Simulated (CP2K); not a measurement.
**CHF3 (trifluoromethane): PBE0/TZV2P-MOLOPT-PBE0-GTH (core potential)**

Aim: the energy change on altering one bond length of CHF3 (trifluoromethane) at PBE0/TZV2P-MOLOPT-PBE0-GTH (core potential), from 2 runs. 

The results are computed with CP2K 2026.2.

**Experimental background.**

NIST CCCBDB quotes, for the gas: dipole moment 1.65 D.

The runs below are set against these values where they give the same quantity.

### 1 The system as given

CHF3: 5 atoms, total charge 0, spin state singlet. SMILES: `FC(F)F`. Geometry: relaxed at PBE0-D4/def2-TZVP.

Bond lengths: F1–C2 1.331 Å, C2–F3 1.331 Å, C2–F4 1.331 Å, C2–H5 1.093 Å. Angles: F1–C2–F3 108.5°, F1–C2–F4 108.5°, F3–C2–F4 108.5°, F1–C2–H5 110.4°, F3–C2–H5 110.4°, F4–C2–H5 110.4°.

### 2 A single-point energy at PBE0/TZV2P-MOLOPT-PBE0-GTH (core potential)

The input, molecule.inp:

```
&GLOBAL
 PROJECT_NAME molecule
 RUN_TYPE ENERGY
 PRINT_LEVEL MEDIUM
&END

&FORCE_EVAL
 METHOD QUICKSTEP
 &DFT
  BASIS_SET_FILE_NAME BASIS_MOLOPT_UZH
  BASIS_SET_FILE_NAME BASIS_ADMM_UZH
  POTENTIAL_FILE_NAME POTENTIAL_UZH
  CHARGE 0
  MULTIPLICITY 1
  &QS
   METHOD GPW
   EPS_DEFAULT 1.0E-10
  &END
  # real-space grids
  &MGRID
   CUTOFF 400
   REL_CUTOFF 50
   NGRIDS 4
  &END
  # no periodic images
  &POISSON
   PERIODIC NONE
   POISSON_SOLVER WAVELET
  &END
  # SCF settings
  &SCF
   SCF_GUESS ATOMIC
   EPS_SCF 1.0E-06
   MAX_SCF 50
   &OT ON
    MINIMIZER DIIS
    PRECONDITIONER FULL_SINGLE_INVERSE
   &END
   &OUTER_SCF
    EPS_SCF 1.0E-06
    MAX_SCF 8
   &END
  &END
  # exchange and correlation
  &XC
   &XC_FUNCTIONAL
    &PBE
     SCALE_X 0.75
     SCALE_C 1.0
    &END
   &END
   &HF
    FRACTION 0.25
    &SCREENING
     EPS_SCHWARZ 1.0E-09
     SCREEN_ON_INITIAL_P F
    &END
    &INTERACTION_POTENTIAL
     POTENTIAL_TYPE COULOMB
    &END
    &MEMORY
     MAX_MEMORY 1050
    &END
   &END
  &END
  &AUXILIARY_DENSITY_MATRIX_METHOD
   ADMM_TYPE ADMMS
   EXCH_CORRECTION_FUNC PBEX
  &END
  # extra output
  &PRINT
   &MOMENTS
    PERIODIC F
    REFERENCE COM
    MAX_MOMENT 1
   &END
   &MO_CUBES
    NLUMO 5
    NHOMO -1
    WRITE_CUBE F
   &END
   &HIRSHFELD OFF
   &END
  &END
 &END
 &SUBSYS
  # box in angstrom
  &CELL
   ABC [angstrom] 12.1 12.1 12.1
   PERIODIC NONE
  &END
  &COORD
   UNIT bohr
   F     -1.2635654    -0.6230427     2.0393735
   C      0.0368497     0.1065050     0.0128879
   F      1.9792047    -1.4622134    -0.2975752
   F     -1.4599457    -0.0663105    -2.0020137
   H      0.7074568     2.0450805     0.2473085
  &END
  &TOPOLOGY
   &CENTER_COORDINATES
   &END
  &END
  &KIND F
   BASIS_SET ORB TZV2P-MOLOPT-PBE0-GTH-q7
   BASIS_SET AUX_FIT admm-tzp-q7
   POTENTIAL GTH-PBE0-q7
  &END
  &KIND C
   BASIS_SET ORB TZV2P-MOLOPT-PBE0-GTH-q4
   BASIS_SET AUX_FIT admm-tzp-q4
   POTENTIAL GTH-PBE0-q4
  &END
  &KIND H
   BASIS_SET ORB TZV2P-MOLOPT-PBE0-GTH-q1
   BASIS_SET AUX_FIT admm-tzp-q1
   POTENTIAL GTH-PBE0-q1
  &END
 &END
&END
```

On the command line:

```console
$ OMP_NUM_THREADS=1 cp2k.psmp molecule.inp > molecule.out
```

What it wrote:

```text
CP2K| version string:                                       CP2K version 2026.2
[...]
 GLOBAL| Method name                                                        CP2K
[...]
 GLOBAL| Run type                                                         ENERGY
[...]
 DFT| Spin restricted Kohn-Sham (RKS) calculation                            RKS
 DFT| Multiplicity                                                             1
[...]
 DFT| Charge                                                                   0
[...]
 FUNCTIONAL| PBE:
 QS| Method:                                                                 GPW
[...]
 QS| Density cutoff [a.u.]:                                                200.0
[...]
 QS| Relative density cutoff [a.u.]:                                        25.0
[...]
                             - Atoms:                                          5
[...]
                             - Spherical basis functions:                    130
[...]
 Number of electrons:                                                         26
[...]
     1 OT DIIS     0.80E-01    5.2     0.12976170       -75.9702750513 -7.60E+01
[...]
    43 OT DIIS     0.80E-01    3.8     0.00000091       -78.8836519446 -2.28E-10
  *** SCF run converged in    43 steps ***
[...]
  Overlap energy of the core charge distribution:               0.00000034094173
  Self energy of the core charge distribution:               -211.46048229506133
  Core Hamiltonian energy:                                     59.18026942030784
  Hartree energy:                                              89.40695908295652
  Exchange-correlation energy:                                -12.27783194275506
  Hartree-Fock Exchange energy:                                -3.73256655100536
  Total energy:                                               -78.88365194461565
[...]
                     Mulliken Population Analysis
 #  Atom  Element  Kind  Atomic population                           Net charge
       1     F        1          7.215177                             -0.215177
       2     C        2          3.418340                              0.581660
       3     F        1          7.215178                             -0.215178
       4     F        1          7.214972                             -0.214972
       5     H        3          0.936333                              0.063667
 # Total charge                             26.000000                 -0.000000
[...]
  Dipole moment [Debye]
    X=  0.5136262E+00 Y=  0.1484753E+01 Z=  0.1788447E+00  Total=      1.5812303
[...]
 HOMO - LUMO gap [eV] :   14.170312
 ENERGY| Total FORCE_EVAL ( QS ) energy [hartree]            -78.883651944615650
[...]
```

Wall time 2.8 min (1 thread of Arm Neoverse V2, shared host); peak memory 1.5 GiB.

### 3 The distorted shape at the same level

The input, run.inp:

```
&GLOBAL
   PROJECT run
   RUN_TYPE ENERGY
   PRINT_LEVEL MEDIUM
&END

&FORCE_EVAL
   METHOD QS
   &DFT
      BASIS_SET_FILE_NAME BASIS_MOLOPT_UZH
      BASIS_SET_FILE_NAME BASIS_ADMM_UZH
      POTENTIAL_FILE_NAME POTENTIAL_UZH
      CHARGE 0
      MULTIPLICITY 1
      &QS
         METHOD GPW
         EPS_DEFAULT 1.0E-10
      &END
      &MGRID
         CUTOFF 400
         REL_CUTOFF 50
         NGRIDS 4
      &END
      &POISSON
         PERIODIC NONE
         POISSON_SOLVER WAVELET
      &END
      &SCF
         SCF_GUESS ATOMIC
         EPS_SCF 1.0E-06
         MAX_SCF 150
         ADDED_MOS 5
         &DIAGONALIZATION
            ALGORITHM STANDARD
         &END
         &MIXING
            METHOD DIRECT_P_MIXING
            ALPHA 0.4
         &END
      &END
      &XC
         &XC_FUNCTIONAL
            &PBE
               SCALE_X 0.75
               SCALE_C 1.0
            &END
         &END
         &HF
            FRACTION 0.25
            &SCREENING
               EPS_SCHWARZ 1.0E-09
               SCREEN_ON_INITIAL_P F
            &END
            &INTERACTION_POTENTIAL
               POTENTIAL_TYPE COULOMB
            &END
            &MEMORY
               MAX_MEMORY 1050
            &END
         &END
      &END
      &AUXILIARY_DENSITY_MATRIX_METHOD
         ADMM_TYPE ADMMS
         EXCH_CORRECTION_FUNC PBEX
      &END
      &PRINT
         &MOMENTS
            PERIODIC F
            REFERENCE COM
            MAX_MOMENT 1
         &END
         &MO ON
            ENERGIES T
            OCCUPATION_NUMBERS T
            NDIGITS 6
            &EACH
               QS_SCF 0
            &END
            ADD_LAST NUMERIC
         &END
         &HIRSHFELD OFF
         &END
      &END
   &END
   &SUBSYS
      &CELL
         ABC [angstrom] 13.1 13.1 13.1
         PERIODIC NONE
      &END
      &COORD
         F      5.743960     5.450586     7.619305
         C      6.432110     5.836646     6.546935
         F      7.459960     5.006516     6.382645
         F      5.640040     5.745196     5.480695
         H      7.212813     8.093484     6.819841
      &END
      &KIND F
         BASIS_SET ORB TZV2P-MOLOPT-PBE0-GTH-q7
         BASIS_SET AUX_FIT admm-tzp-q7
         POTENTIAL GTH-PBE0-q7
      &END
      &KIND C
         BASIS_SET ORB TZV2P-MOLOPT-PBE0-GTH-q4
         BASIS_SET AUX_FIT admm-tzp-q4
         POTENTIAL GTH-PBE0-q4
      &END
      &KIND H
         BASIS_SET ORB TZV2P-MOLOPT-PBE0-GTH-q1
         BASIS_SET AUX_FIT admm-tzp-q1
         POTENTIAL GTH-PBE0-q1
      &END
   &END
&END
```

On the command line:

```console
$ OMP_NUM_THREADS=1 cp2k.psmp -i run.inp -o run.out
```

What it wrote:

```text
CP2K| version string:                                       CP2K version 2026.2
[...]
 GLOBAL| Method name                                                        CP2K
[...]
 GLOBAL| Run type                                                         ENERGY
[...]
 DFT| Spin restricted Kohn-Sham (RKS) calculation                            RKS
 DFT| Multiplicity                                                             1
[...]
 DFT| Charge                                                                   0
[...]
 FUNCTIONAL| PBE:
 QS| Method:                                                                 GPW
[...]
 QS| Density cutoff [a.u.]:                                                200.0
[...]
 QS| Relative density cutoff [a.u.]:                                        25.0
[...]
                             - Atoms:                                          5
[...]
                             - Spherical basis functions:                    130
[...]
 Number of electrons:                                                         26
[...]
     1 P_Mix/Diag. 0.40E+00    6.0     1.62703528       -75.8138024186 -7.58E+01
[...]
    19 DIIS/Diag.  0.29E-06    4.6     0.00000039       -78.6989761093 -5.40E-13
  *** SCF run converged in    19 steps ***
[...]
  Overlap energy of the core charge distribution:               0.00000001075559
  Self energy of the core charge distribution:               -211.46048229506133
  Core Hamiltonian energy:                                     58.64906711151307
  Hartree energy:                                              89.86654029571427
  Exchange-correlation energy:                                -12.10070512168364
  Hartree-Fock Exchange energy:                                -3.65339611051052
  Total energy:                                               -78.69897610927256
[...]
                     Mulliken Population Analysis
 #  Atom  Element  Kind  Atomic population                           Net charge
       1     F        1          7.158337                             -0.158337
       2     C        2          3.566080                              0.433920
       3     F        1          7.158538                             -0.158538
       4     F        1          7.158505                             -0.158505
       5     H        3          0.958539                              0.041461
 # Total charge                             26.000000                 -0.000000
[...]
  Dipole moment [Debye]
    X=  0.1208143E+00 Y=  0.3489626E+00 Z=  0.4191485E-01  Total=      0.3716555
 ENERGY| Total FORCE_EVAL ( QS ) energy [hartree]            -78.698976109272564
[...]
```

Run time: 91 s. Hardware: 1 thread of Arm Neoverse V2, shared host; peak memory 1.8 GiB.

### 4 Results

Level: PBE0/TZV2P-MOLOPT-PBE0-GTH (core potential).

```
                                                         quantity         value
                                        first shape: total energy  -78.88365 Eh
                                       first shape: dipole moment        1.58 D
                                         first shape: HOMO energy     -11.36 eV
                                         first shape: LUMO energy       2.81 eV
                                       first shape: HOMO–LUMO gap      14.17 eV
                                    distorted shape: total energy  -78.69898 Eh
                                   distorted shape: dipole moment        0.37 D
                                     distorted shape: HOMO energy      -8.18 eV
                                     distorted shape: LUMO energy      -4.06 eV
                                   distorted shape: HOMO–LUMO gap       4.13 eV
energy change with the C2–H5 bond stretched from 1.093 to 2.404 Å      5.025 eV
```

What this shows: With the C2–H5 bond stretched from 1.093 to 2.404 Å the energy rises by 5.03 eV (485 kJ/mol). A restricted reference can't describe the breaking bond well at this length. The measured dipole moment is 1.65 D (NIST CCCBDB); the computed value is 0.07 D (4 %) too low.
